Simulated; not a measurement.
# TiNi: the effect of fixed moment

Crystal: TiNi.

```
CELL_PARAMETERS angstrom
2.98807 0.00000 0.00000
0.00000 2.98807 0.00000
0.00000 0.00000 2.98807
ATOMIC_POSITIONS crystal
Ni 0.00000 0.00000 0.00000
Ti 0.50000 0.50000 0.50000
```

The cell comes from a database or a generator and needn't be the stable form of this composition.

Alike in all runs:

| Item | Value |
| --- | --- |
| Program | unnamed code |
| Task | single point |
| Functional | PBE |
| Potentials or basis | built-in PAW |
| Cutoff | 420 eV (not typed: the program's choice for these potentials) |
| k mesh | 8 × 8 × 8 |
| Occupations | fermi-dirac, width 0.05 eV |

```csv
fixed moment,spin,starting moments,energy over the lowest run (meV/atom),pressure (GPa)
0,"collinear spin, program default start",-,0.0,4.0
0.5,"collinear spin, ferromagnetic start","[0.25, 0.25] μB",11.4,4.1
1,"collinear spin, ferromagnetic start","[0.5, 0.5] μB",?,?
1.5,"collinear spin, ferromagnetic start","[0.75, 0.75] μB",75.8,6.0
2,"collinear spin, ferromagnetic start","[1.0, 1.0] μB",157.2,7.5
2.5,"collinear spin, ferromagnetic start","[1.25, 1.25] μB",331.1,10.3
3,"collinear spin, ferromagnetic start","[1.5, 1.5] μB",589.4,14.2
4,"collinear spin, ferromagnetic start","[2.0, 2.0] μB",1328.5,24.4
```

What does the run with fixed moment 1 give?

Energy over the lowest run 32.4 meV/atom; pressure 4.8 GPa.

Worked out: A parabola through the other rows of the energy over the lowest run, of slope 65.5 meV/atom per unit of fixed moment there, gives -25.2 meV/atom, against the run's 32.4. A parabola through the other rows of the pressure, of slope 1.7 GPa per unit of fixed moment there, gives 4.3 GPa, against the run's 4.8.

Caveats: the total moment is fixed, so each spin has its own Fermi level; the thresholds are loose for stress.

Time and hardware: 8 timed runs behind this (PBE single point; inputs of 2 atoms) took 1 to 2.5 s of wall time each (median 2.2 s), on 2 threads of Intel Xeon Platinum 8488C (Sapphire Rapids). Launch command: `dft run input.yaml --threads 2 --pin off --max-ram 5632MiB --backend cpu --events-out ev --progress --plain --runs-dir out`. The hosts were shared with other jobs. The program was a development build.
